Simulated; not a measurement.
## What is wrong with this input? (CsH)

Someone meant to compute CsH with PBE, plane waves and PAW and wrote this input.

```yaml
crystal:
  lattice:
    - [0.0, 3.188, 3.188]
    - [3.188, 0.0, 3.188]
    - [3.188, 3.188, 0.0]
  atoms:
    - { symbol: Cs, position: [0.0, 0.0, 0.0] }
    - { symbol: H, position: [0.5, 0.5, 0.5] }
basis:
  ecutwfc: 420
kpoints:
  mp_grid: { grid: [8, 8, 8] }
hamiltonian:
  xc: pbe
scf:
  occupations: { method: gaussian, width: 0.02 }
  max_iter: 2
output:
  forces: true
  stress: true
  eigenvalues: true
```

Output, shortened (HF is the Harris–Foulkes energy, dr2 the density residual in eV):

```text
Pseudopotential: Cs, paw, valence charge 9, recommended cutoff 420 eV (normal)
Pseudopotential: H, paw, valence charge 1, recommended cutoff 420 eV (normal)
Crystal: 2 atoms, lattice volume = 64.801 Å³
Basis set: ecut = 420 eV, 1243 PW (Γ), exchange–correlation on 64×64×64 points (8 copies of the dense FFT grid, shifted against one another)
Bands: 9, of which v1, the nominal top of the filled ones, is band 5 counted from 1 (4 counted from 0)
Symmetry: 48 space group operations
Space group: Fm-3m (ITA 225), of the structure as read, at distance tolerance 4.0e-5 Å
k-points: 29 of 512
Initial density: superposition of atomic densities, corrected by the library's trained network
SCF iter   1: HF=-5686.955847 eV  Δρ=2.40e-4  dr2=5.85e-5
SCF iter   2: HF=-5686.955965 eV  Δρ=9.42e-5  dr2=5.14e-6
Error: did not converge after 2 iterations: dr2 = 5.14e-6 (threshold 1.00e-7), under the density mixer `msr1`, which `scf.mixing.algorithm: auto` chose by the deck's other keys (type `scf.mixing.algorithm: msr1` to keep it); raise `scf.max_iter`, which need not help a stalled SCF …
```

Task: Name the fault and the cure.

Result: The fault is too few SCF iterations allowed. The limit came before the density residual met its threshold. The cure is a higher or no limit.

Mended input, as a difference:

```diff
 scf:
-  max_iter: 2
```

The mended run converges, with a pressure of 0.26 GPa, a gap on the mesh of 2.33 eV.

Cost: of two timed runs behind this (inputs of 2 atoms; 1 unconverged or failed), the shorter lasted 0.48 s of wall time and the longer 0.77 s, on 2 threads (processor not recorded). The program was a development build.
